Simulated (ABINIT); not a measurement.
The system is SiC (Moissanite 3C).

```
Si C
1.0
     0.00000    2.17900    2.17900
     2.17900    0.00000    2.17900
     2.17900    2.17900    0.00000
Si C
1 1
Cartesian
  0.0000 0.0000 0.0000
  3.2685 3.2685 3.2685
```

Base run:

```yaml
Program: ABINIT 10.8.3 (patched build)
Functional: PBE0
Potentials_or_basis: SG15 NC PBE v1.2
Cutoff: 816 eV
k_mesh: 6 × 6 × 6
Occupations: fermi-dirac, width 0.05 eV
Spin: no spin polarisation
```

Its results: band gap on the k mesh 3.84 eV, indirect (least direct gap 7.43 eV).

**Question.** After a change of settings the same cell gave: band gap on the k mesh 1.72 eV, indirect (least direct gap 4.94 eV). Which change was it?
A. share of exact exchange from 0.35 to 0.25
B. share of exact exchange from 0.35 to 0.5
C. share of exact exchange from 0.35 to 0.15
D. share of exact exchange from 0.35 to 0.05

**Answer.** D.

Caveats: exact exchange is summed on a coarse mesh, which widens gaps by tenths of an eV.

Runs at the PBE level aren't shown here.

Timing: 5 timed runs behind this (PBE0 single point; inputs of 2 atoms) took 71 s to 5 min of wall time each (median 92 s), on 4 MPI ranks of Arm Neoverse V2. Launch command: `mpirun --bind-to none -np 4 abinit run.abi > log 2>&1`. The hosts were shared with other jobs.
